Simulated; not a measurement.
# TaP (I4_1md): equation of state

Aim: energy against volume of TaP in PBE, for its equilibrium volume and stiffness.

Program: an electronic-structure code. These are calculated values, not measurements. Logs are shortened: lines on timing, memory, paths and dates and some standing lists are left out, and cuts for length are marked.

### 1 The crystal as given

Symmetry: I4_1md, No. 109, tetragonal system. The conventional cell has a = 3.325 Å, b = 3.325 Å, c = 11.401 Å, α = 90.00°, β = 90.00°, γ = 90.00°. Ta (site symmetry 2mm) has 6 P at 2.53 to 2.54 Å as nearest neighbours. Around P (site symmetry 2mm) lie 6 Ta at 2.53 to 2.54 Å.

The cell is a database's computed one.

### 2 Single point, PBE, 14.81 Å³/atom (volume scaled by 0.94)

input.yaml reads:

```yaml
crystal:
  lattice:
    - [-1.6285615139, 1.6285615139, 5.584323121]
    - [1.6285615139, -1.6285615139, 5.584323121]
    - [1.6285615139, 1.6285615139, -5.584323121]
  atoms:
    - { symbol: Ta, position: [0.74958442, 0.74958442, 0.0] }
    - { symbol: Ta, position: [0.49958442, 0.99958442, 0.5] }
    - { symbol: P, position: [0.16641757, 0.16641757, 0.0] }
    - { symbol: P, position: [0.91641757, 0.41641757, 0.5] }
hamiltonian:
  xc: pbe
  pseudopotentials: { kind: paw }
kpoints:
  mp_grid: { grid: [11, 11, 11] }
scf:
  occupations: { method: fermi_dirac, width: 0.05 }
output:
  forces: true
  stress: true
  eigenvalues: true
```

Potentials or basis: built-in PAW.

Run with:

```
$ dft run input.yaml --threads 2 --pin off --max-ram 5120MiB --backend cpu --events-out ev --progress --plain --runs-dir out
```

The log of the run:

```text
Warning: RAYON_NUM_THREADS=2 ignored (pool sized by the plan → 2); use --threads N
basis.fft_grid_basis auto: the FFT boxes are laid along the combinations [[1, 0, 1], [0, 1, 1], [0, 0, 1]] of the cell's own vectors, 3.257, 3.257 and 6.041 Å long. The dense box has 24×24×45 points. Along the cell's own vectors, as sized, it would have 45×45×45, 3.52 times as many. Of the 8 symmetry operations that the crystal satisfies within crystal.symmetry.tolerance (time reversal apart; of a slab, those that keep its plane) the dense box along the cell's own vectors carries 8, and the one as laid loses 6 of those. basis.fft_grid_basis: typed keeps the cell's own vectors: state it where this run's energies or levels are differenced outside the engine with another run's, or held beside a run that keeps those vectors.
Engine: dft, aarch64-unknown-linux-gnu
Pseudopotentials: kind: paw
Pseudopotential: Ta, paw, valence charge 13, recommended cutoff 420 eV (normal), Ta.paw
Pseudopotential: P, paw, valence charge 5, recommended cutoff 420 eV (normal), P.paw
Functional definition: PBE
  parameter kappa = 0.804
  parameter beta = 0.06672455060314922
  exchange = pbe_x(kappa = kappa, mu = beta*pi^2/3)
  correlation = pbe_c(beta = beta)
Crystal: 4 atoms, lattice volume = 59.243 Å³
Basis set: ecut = 420 eV, 1183 PW (Γ), FFT grids on a1+a3, a2+a3, a3, exchange–correlation on 48×48×90 points (8 copies of the dense FFT grid, shifted against one another)
Bands: 22, of which v1, the nominal top of the filled ones, is band 18 counted from 1 (17 counted from 0)
Symmetry: 8 space group operations
Space group: I41md (ITA 109), of the structure as read, at distance tolerance 3.9e-5 Å
k-points: 126 of 1331 (time reversal used)
Non-local potential: Ta, projectors of the file, l = 0: 3, l = 1: 2, l = 2: 2, l = 3: 1
Non-local potential: P, projectors of the file, l = 0: 2, l = 1: 2, l = 2: 2
PAW form: soft (Blöchl's): semilocal exchange-correlation on the pseudo side does not see the compensation charge
PAW one-centre angular grid: Ta, 590 points (default); XC on 64 Gauss nodes
PAW one-centre angular grid: P, 110 points (default); XC on 64 Gauss nodes
Initial density: superposition of atomic densities (neutral atoms: chi_scale 0, normalization atom), corrected by the library's trained network
Initial wavefunctions: pseudopotential atomic-orbital guess
Functional: x = pbe(κ = 0.804, μ = 0.2195149727645171), c = pbe(β = 0.06672455060314922)
SCF iter   1: F=—  HF=-21379.501181 eV  |F-HF|=—  |Δ(HF+E_count)|=         —  Δρ=8.30e-3  dr2=3.44e-2  ethr=1.77e-3  ⟨swp⟩=5.9  Hψ=14329  notcnv=0
preconditioner: auto → Kerker (q_TF=auto, 2.511 Å⁻¹)  [metal: Δε(μ)=0.053 eV  Ē_g=7.570 eV  σ=0.050 eV  W_gap=0.25  n_scr=12 (ndim 8)  ℏωp=21.6 eV  f_vac=0.000  D(μ)=0.44/eV (n_scr^D=2)]
SCF iter   2: F=—  HF=-21379.497325 eV  |F-HF|=—  |Δ(HF+E_count)|=   3.86e-3  Δρ=4.46e-3  dr2=7.98e-3  ethr=9.57e-5  ⟨swp⟩=1.2  Hψ=3811  notcnv=0
SCF iter   3: F=—  HF=-21379.497102 eV  |F-HF|=—  |Δ(HF+E_count)|=   2.23e-4  Δρ=8.57e-4  dr2=3.01e-4  ethr=2.22e-5  ⟨swp⟩=2.0  Hψ=3747  notcnv=0
SCF iter   4: F=—  HF=-21379.497108 eV  |F-HF|=—  |Δ(HF+E_count)|=   6.28e-6  Δρ=1.12e-4  dr2=8.35e-6  ethr=8.37e-7  ⟨swp⟩=2.2  Hψ=3862  notcnv=0
SCF iter   5: F=—  HF=-21379.497111 eV  |F-HF|=—  |Δ(HF+E_count)|=   2.73e-6  Δρ=1.91e-5  dr2=1.82e-7  ethr=2.32e-8  ⟨swp⟩=2.0  Hψ=3997  notcnv=0
SCF iter   6: F=-21379.497111 eV  HF=-21379.497111 eV  |F-HF|=2.02e-9  |Δ(HF+E_count)|=   2.64e-8  Δρ=3.49e-6  dr2=5.89e-9  ethr=2.78e-10  ⟨swp⟩=5.4  Hψ=12138  notcnv=0
SCF 1 converged in 6 iterations: F = -21379.497111 eV  dr2 = 5.89e-9
SCF converged after 6 iterations
Free energy (F): -21379.497111 eV
Harris-Foulkes:  -21379.497111 eV  (|F-HF|=2.02e-9)
Internal energy: -21379.493283 eV  (E = F + TS)
E sigma→0 (E₀):  -21379.495197 eV
Entropy (-TS):   -0.003828 eV (-0.957 meV/atom)
Fermi energy:    17.164398 eV
--- Per-component energies (eV) ---
  E_band       = -168.539389
  E_kinetic    = 889.015087
  E_local      = -1333.350491  (includes V_loc(G=0)·N_el)
  E_nonlocal   = 98.413119
  E_hartree    = 480.395353
  E_xc         = -567.550886
  E_vxc        = -539.814723  (∫ρ·V_xc dr)
  E_paw        = -17933.743448  (= ΣΔE_a)
  E_vpaw       = -243.592767  (= ΣTr[D̂ρ^β])
  E_aug_tail   = 0.000303  (compensation charges beyond the density's cutoff)
  E_ewald      = -3012.672320
  E_smearing   = -0.003828  (= −TS)
  E_closure    = 0.000000  (closes the sum)
  Σ components = -21379.497111   (vs F -21379.497111, Δ=0.00e0)
--- Forces (eV/Å), atoms counted from 1 ---
  atom   1  Ta    -0.00000000     0.00000000    -0.03917840
  atom   2  Ta     0.00000000     0.00000000    -0.03917840
  atom   3  P     -0.00000000     0.00000000     0.03918019
  atom   4  P      0.00000000     0.00000000     0.03918019
  max |Σ_I F_I| component: 3.58e-6 eV/Å
--- Stress (GPa, compression-positive) ---
       17.761288       0.000000      -0.000000
        0.000000      17.761288       0.000000
       -0.000000      -0.000000      14.764572
  P = ⅓ Tr σ = 16.7624 GPa (167.624 kbar)
--- Band table (eV; the first three rows and the last of 126) ---
  k-point 0: bands = ["-50.5950", "-50.5736", "-17.4045", "-17.1835", "-17.1835", "-17.0257", "-17.0257", "-16.9843", "3.0927", "6.1208", "9.8585", "13.5783", "14.4927", "14.5829", "14.5829", "15.0465", "15.5398", "15.5398", "18.3198", "19.3726", "19.9396", "20.5289"]
  k-point 1: bands = ["-50.5930", "-50.5725", "-17.3924", "-17.2083", "-17.2023", "-17.0513", "-17.0442", "-16.9811", "3.3615", "6.2300", "9.9824", "13.2179", "14.2159", "14.3329", "14.3459", "14.9440", "15.6272", "15.8102", "17.8642", "18.6268", "20.0710", "20.2737"]
  k-point 2: bands = ["-50.5875", "-50.5696", "-17.3653", "-17.2715", "-17.2458", "-17.1096", "-17.0918", "-16.9840", "4.0998", "6.4425", "10.4775", "12.2888", "13.0622", "13.6291", "13.8264", "15.1818", "16.1228", "16.2719", "17.4800", "17.6522", "19.6134", "20.9584"]
  k-point 125: bands = ["-50.5837", "-50.5833", "-17.2338", "-17.1970", "-17.1898", "-17.1789", "-17.0362", "-17.0147", "4.3759", "4.4065", "12.3104", "12.4503", "13.4310", "13.7465", "14.0896", "14.4945", "15.9627", "16.5312", "18.3553", "19.2963", "19.7576", "20.2622"]
```

It took 9.1 s on 2 threads of Arm Neoverse V1, shared host; peak memory 0.44 GiB.

Results:

| Quantity | Value |
| --- | --- |
| Free energy | -21379.4971 eV |
| Pressure | 16.8 GPa |
| Largest force | 0.039 eV/Å |
| Band gap on the k mesh | none (metal or under the smearing width) |

### 3 Single point, PBE, 15.13 Å³/atom (volume scaled by 0.96)

Edit input.yaml of step 2 so:

```diff
@@ -2,5 +2,5 @@
   lattice:
-    - [-1.6285615139, 1.6285615139, 5.584323121]
-    - [1.6285615139, -1.6285615139, 5.584323121]
-    - [1.6285615139, 1.6285615139, -5.584323121]
+    - [-1.6400306348, 1.6400306348, 5.6236506359]
+    - [1.6400306348, -1.6400306348, 5.6236506359]
+    - [1.6400306348, 1.6400306348, -5.6236506359]
   atoms:
```

Potentials or basis: built-in PAW.

Run with:

```
$ dft run input.yaml --threads 2 --pin off --max-ram 5120MiB --backend cpu --events-out ev --progress --plain --runs-dir out
```

It took 9 s on 2 threads of Arm Neoverse V1, shared host; peak memory 0.45 GiB.

Results (log left out):

```yaml
Free_energy: -21379.6068 eV
Pressure: 11.2 GPa
Largest_force: 0.029 eV/Å
Band_gap_on_the_k_mesh: none (metal or under the smearing width)
```

### 4 Single point, PBE, 15.44 Å³/atom (volume scaled by 0.98)

Edit input.yaml of step 3 so:

```diff
@@ -2,5 +2,5 @@
   lattice:
-    - [-1.6400306348, 1.6400306348, 5.6236506359]
-    - [1.6400306348, -1.6400306348, 5.6236506359]
-    - [1.6400306348, 1.6400306348, -5.6236506359]
+    - [-1.6513415484, 1.6513415484, 5.662435659]
+    - [1.6513415484, -1.6513415484, 5.662435659]
+    - [1.6513415484, 1.6513415484, -5.662435659]
   atoms:
@@ -21 +21,5 @@
   eigenvalues: true
+  write_density: true
+  write_potential: true
+  elf: true
+  volumetric_format: npy
```

Run with:

```
$ dft run input.yaml --threads 2 --pin off --max-ram 5120MiB --backend cpu --events-out ev --progress --plain --runs-dir out
```

Wall time 14 s (2 threads of Arm Neoverse V1, shared host); peak memory 0.47 GiB.

It converged, with:

| Item | Value |
| --- | --- |
| Free energy | -21379.6750 eV |
| Pressure | 6.2 GPa |
| Largest force | 0.020 eV/Å |
| Band gap on the k mesh | none (metal or under the smearing width) |

### 5 Single point, PBE, 15.76 Å³/atom

Edit input.yaml of step 4 so:

```diff
@@ -2,5 +2,5 @@
   lattice:
-    - [-1.6513415484, 1.6513415484, 5.662435659]
-    - [1.6513415484, -1.6513415484, 5.662435659]
-    - [1.6513415484, 1.6513415484, -5.662435659]
+    - [-1.6624996, 1.6624996, 5.70069652]
+    - [1.6624996, -1.6624996, 5.70069652]
+    - [1.6624996, 1.6624996, -5.70069652]
   atoms:
@@ -21,5 +21 @@
   eigenvalues: true
-  write_density: true
-  write_potential: true
-  elf: true
-  volumetric_format: npy
```

Run with:

```
$ dft run input.yaml --threads 2 --pin off --max-ram 5120MiB --backend cpu --events-out ev --progress --plain --runs-dir out
```

Run time: 8.8 s. Hardware: 2 threads of Arm Neoverse V1, shared host; peak memory 0.45 GiB.

The run converged. Its results:

```
Free energy            : -21379.7059 eV
Pressure               : 1.7 GPa
Largest force          : 0.012 eV/Å
Band gap on the k mesh : none (metal or under the smearing width)
```

### 6 Single point, PBE, 16.07 Å³/atom (volume scaled by 1.02)

Edit input.yaml of step 5 so:

```diff
@@ -2,5 +2,5 @@
   lattice:
-    - [-1.6624996, 1.6624996, 5.70069652]
-    - [1.6624996, -1.6624996, 5.70069652]
-    - [1.6624996, 1.6624996, -5.70069652]
+    - [-1.673509852, 1.673509852, 5.7384505773]
+    - [1.673509852, -1.673509852, 5.7384505773]
+    - [1.673509852, 1.673509852, -5.7384505773]
   atoms:
```

Potentials or basis: built-in PAW.

Run with:

```
$ dft run input.yaml --threads 2 --pin off --max-ram 5120MiB --backend cpu --events-out ev --progress --plain --runs-dir out
```

Wall time 8.9 s (2 threads of Arm Neoverse V1, shared host); peak memory 0.46 GiB.

It converged, with:

| Item | Value |
| --- | --- |
| Free energy | -21379.7031 eV |
| Pressure | -2.3 GPa |
| Largest force | 0.005 eV/Å |
| Band gap on the k mesh | none (metal or under the smearing width) |

### 7 Single point, PBE, 16.39 Å³/atom (volume scaled by 1.04)

Edit input.yaml of step 6 so:

```diff
@@ -2,5 +2,5 @@
   lattice:
-    - [-1.673509852, 1.673509852, 5.7384505773]
-    - [1.673509852, -1.673509852, 5.7384505773]
-    - [1.673509852, 1.673509852, -5.7384505773]
+    - [-1.6843771036, 1.6843771036, 5.7757142876]
+    - [1.6843771036, -1.6843771036, 5.7757142876]
+    - [1.6843771036, 1.6843771036, -5.7757142876]
   atoms:
@@ -21 +21,5 @@
   eigenvalues: true
+  write_density: true
+  write_potential: true
+  elf: true
+  volumetric_format: npy
```

Potentials or basis: built-in PAW.

Run with:

```
$ dft run input.yaml --threads 2 --pin off --max-ram 5120MiB --backend cpu --events-out ev --progress --plain --runs-dir out
```

The log of the run:

```text
Warning: RAYON_NUM_THREADS=2 ignored (pool sized by the plan → 2); use --threads N
basis.fft_grid_basis auto: the FFT boxes are laid along the combinations [[1, -1, 0], [0, 1, 0], [1, 0, 1]] of the cell's own vectors, 4.764, 6.248 and 3.369 Å long. The dense box has 32×45×24 points. Along the cell's own vectors, as sized, it would have 45×45×45, 2.64 times as many. Of the 8 symmetry operations that the crystal satisfies within crystal.symmetry.tolerance (time reversal apart; of a slab, those that keep its plane) the dense box along the cell's own vectors carries 8, and the one as laid loses 7 of those. basis.fft_grid_basis: typed keeps the cell's own vectors: state it where this run's energies or levels are differenced outside the engine with another run's, or held beside a run that keeps those vectors. Those combinations have planes normal to reciprocal vector 3, as the cell's own vectors have. Each planar average written beside output.write_density, output.write_potential has a row for each plane of the box: 24. The volumetric files lie along those combinations, not along the cell's own vectors: a cube or XSF file states them, and fields.json those of NumPy files.
Engine: dft, aarch64-unknown-linux-gnu
Pseudopotentials: kind: paw
Pseudopotential: Ta, paw, valence charge 13, recommended cutoff 420 eV (normal), Ta.paw
Pseudopotential: P, paw, valence charge 5, recommended cutoff 420 eV (normal), P.paw
Functional definition: PBE
  parameter kappa = 0.804
  parameter beta = 0.06672455060314922
  exchange = pbe_x(kappa = kappa, mu = beta*pi^2/3)
  correlation = pbe_c(beta = beta)
Crystal: 4 atoms, lattice volume = 65.546 Å³
Basis set: ecut = 420 eV, 1271 PW (Γ), FFT grids on a1−a2, a2, a1+a3, exchange–correlation on 64×90×48 points (8 copies of the dense FFT grid, shifted against one another)
Bands: 22, of which v1, the nominal top of the filled ones, is band 18 counted from 1 (17 counted from 0)
Symmetry: 8 space group operations
Space group: I41md (ITA 109), of the structure as read, at distance tolerance 4.0e-5 Å
k-points: 126 of 1331 (time reversal used)
[... 34 lines left out ...]
  E_aug_tail   = 0.000316  (compensation charges beyond the density's cutoff)
  E_ewald      = -2912.840708
  E_smearing   = -0.004152  (= −TS)
  E_closure    = -0.000000  (closes the sum)
  Σ components = -21379.670004   (vs F -21379.670004, Δ=0.00e0)
--- Forces (eV/Å), atoms counted from 1 ---
  atom   1  Ta    -0.00000000     0.00000000     0.00175402
  atom   2  Ta     0.00000000    -0.00000000     0.00175402
  atom   3  P     -0.00000000     0.00000000    -0.00174849
  atom   4  P      0.00000000    -0.00000000    -0.00174849
  max |Σ_I F_I| component: 1.11e-5 eV/Å
--- Stress (GPa, compression-positive) ---
       -6.142930      -0.000000      -0.000000
       -0.000000      -6.142930       0.000000
       -0.000000       0.000000      -5.712736
  P = ⅓ Tr σ = -5.9995 GPa (-59.995 kbar)
--- Band table (eV; the first three rows and the last of 126) ---
  k-point 0: bands = ["-52.8311", "-52.8185", "-19.4666", "-19.3561", "-19.3561", "-19.2243", "-19.2243", "-19.1860", "1.8635", "4.4972", "8.4561", "12.0788", "12.8345", "12.8345", "12.9556", "13.4383", "13.7051", "13.7051", "16.3348", "17.2183", "17.7984", "18.3834"]
  k-point 1: bands = ["-52.8300", "-52.8178", "-19.4594", "-19.3720", "-19.3679", "-19.2405", "-19.2366", "-19.1850", "2.0962", "4.5896", "8.5888", "11.6805", "12.5621", "12.6303", "12.6334", "13.2167", "13.8845", "14.0784", "15.9483", "16.6045", "17.9037", "18.0378"]
  k-point 2: bands = ["-52.8267", "-52.8161", "-19.4478", "-19.4130", "-19.3909", "-19.2790", "-19.2681", "-19.1878", "2.7375", "4.7850", "9.0643", "10.7497", "11.4957", "11.9293", "12.1103", "13.4263", "14.3894", "14.5348", "15.6288", "15.7388", "17.4705", "18.5836"]
  k-point 125: bands = ["-52.8245", "-52.8242", "-19.3814", "-19.3592", "-19.3284", "-19.3213", "-19.2322", "-19.2181", "2.9890", "3.0119", "10.7448", "10.8337", "11.9164", "12.2477", "12.4435", "12.9000", "14.0330", "14.5740", "16.3681", "17.1565", "17.5687", "17.9956"]
```

rho_z.tsv:

```text
# z_ang	rho[e/angstrom^3]
# format = dft-planar-average/11
# lattice	-1.684377104	1.684377104	5.775714288
# lattice	1.684377104	-1.684377104	5.775714288
# lattice	1.684377104	1.684377104	-5.775714288
# sites	4
# site	73	0.000000000	0.000000000	8.658770889
# site	73	1.684377104	-0.000000000	5.770913745
# site	15	0.000000000	0.000000000	1.922360674
# site	15	0.000000000	1.684377104	4.810217817
0.000000	5.596183e-1
0.260319	5.589554e-1
0.520637	5.563671e-1
0.780956	5.510905e-1
1.041275	5.439584e-1
1.301594	5.376589e-1
[... 16 lines left out ...]
5.727012	5.563671e-1
5.987331	5.589554e-1
```

v_z.tsv:

```text
# z_ang	v_es[eV]	v_tot[eV]
# format = dft-planar-average/11
# xc	pbe
# density_cutoff_ev	1680
# datasets	Ta=:simpson_from_first_knot:soft	P=:simpson_from_first_knot:soft
# lattice	-1.684377104	1.684377104	5.775714288
# lattice	1.684377104	-1.684377104	5.775714288
# lattice	1.684377104	1.684377104	-5.775714288
# sites	4
# site	73	0.000000000	0.000000000	8.658770889
# site	73	1.684377104	-0.000000000	5.770913745
# site	15	0.000000000	0.000000000	1.922360674
# site	15	0.000000000	1.684377104	4.810217817
0.000000	5.092078e0	-7.074323e0
0.260319	5.176273e0	-6.973243e0
0.520637	5.411884e0	-6.697171e0
0.780956	5.754482e0	-6.312419e0
1.041275	6.119772e0	-5.919651e0
1.301594	6.398712e0	-5.629598e0
[... 16 lines left out ...]
5.727012	5.411884e0	-6.697171e0
5.987331	5.176273e0	-6.973243e0
```

It took 15 s on 2 threads of Arm Neoverse V1, shared host; peak memory 0.47 GiB.

What came out:

- Free energy: -21379.6700 eV
- Pressure: -6.0 GPa
- Band gap on the k mesh: none (metal or under the smearing width)

### 8 Single point, PBE, 16.70 Å³/atom (volume scaled by 1.06)

Edit input.yaml of step 7 so:

```diff
@@ -2,5 +2,5 @@
   lattice:
-    - [-1.6843771036, 1.6843771036, 5.7757142876]
-    - [1.6843771036, -1.6843771036, 5.7757142876]
-    - [1.6843771036, 1.6843771036, -5.7757142876]
+    - [-1.6951059094, 1.6951059094, 5.8125032685]
+    - [1.6951059094, -1.6951059094, 5.8125032685]
+    - [1.6951059094, 1.6951059094, -5.8125032685]
   atoms:
```

Run with:

```
$ dft run input.yaml --threads 2 --pin off --max-ram 5120MiB --backend cpu --events-out ev --progress --plain --runs-dir out
```

Wall time 15 s (2 threads of Arm Neoverse V1, shared host); peak memory 0.48 GiB.

Results (log left out):

* Free energy: -21379.6096 eV
* Pressure: -9.3 GPa
* Largest force: 0.008 eV/Å
* Band gap on the k mesh: none (metal or under the smearing width)

### 9 Equation of state, PBE

Potentials or basis: built-in PAW.

This step only gathers the single runs of the series.

What came out:

- Equilibrium volume: 15.89 Å³/atom
- Bulk modulus at fixed shape and positions: 206 GPa
- Pressure derivative of the bulk modulus: 4.3

Energy against volume, from the lowest point:
```csv
volume (Å³/atom),energy (meV/atom)
14.811,52.19
15.126,24.77
15.441,7.72
15.756,0.00
16.071,0.70
16.386,8.96
16.702,24.06
```

Caveat: the cell was scaled at fixed shape and fractional positions, which overstates the stiffness of a crystal with free parameters, most of all of layers and chains. Spin-orbit coupling is left out, which matters for the levels of Ta.
